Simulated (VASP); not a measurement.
Runs of VASP 6.6.1 on TiZn3. Symmetry: Pm-3m, No. 221, cubic system. Conventional cell: a = 3.881 Å, b = 3.881 Å, c = 3.881 Å, α = 90.00°, β = 90.00°, γ = 90.00°. Zn (site symmetry 4/mmm) has 8 Zn at 2.74 Å and 4 Ti at 2.74 Å as nearest neighbours. Around Ti (site symmetry m-3m) lie 12 Zn at 2.74 Å. The cell comes from a database or a generator and needn't be the stable form of this composition.

```csv
level,U,gap on the mesh (eV),pressure (GPa)
PBE+U,Ti d U = 8 eV,none,8.3
PBE,-,none,3.5
PBE+U,Ti d U = 2 eV,none,4.8
PBE+U,Ti d U = 3 eV,none,5.4
PBE+U,Ti d U = 6 eV,none,7.2
PBE+U,Ti d U = 4 eV,none,(b)
PBE+U,Ti d U = 5 eV,none,(a)
```

Alike in all rows: task single point; potentials or basis VASP PAW PBE potentials, release 64 (Zn, Ti_sv); no spin polarisation; cell as given; k mesh 5 × 5 × 5; cutoff (eV) 520; smearing fermi-dirac 0.05 eV.

**Question.** Fill in the values left out.

**Answer.** (a) 6.6; (b) 6.0.

Caveats: U without spin polarisation on a metal has little footing (some runs); the U is typed as a test and isn't derived for this compound (some runs).

A gap of «none» marks a metal or a gap under the smearing width.

Wall time of the runs with 4 atoms in the input: PBE single point, 17 s; PBE+U single point (6 runs), 19 to 24 s each. They ran on one MPI rank of Intel Xeon Platinum 8375C (Ice Lake). Launch command: `mpirun -np 1 vasp_std > vasp.out`. This isn't a like-for-like benchmark. The hosts were shared with other jobs.
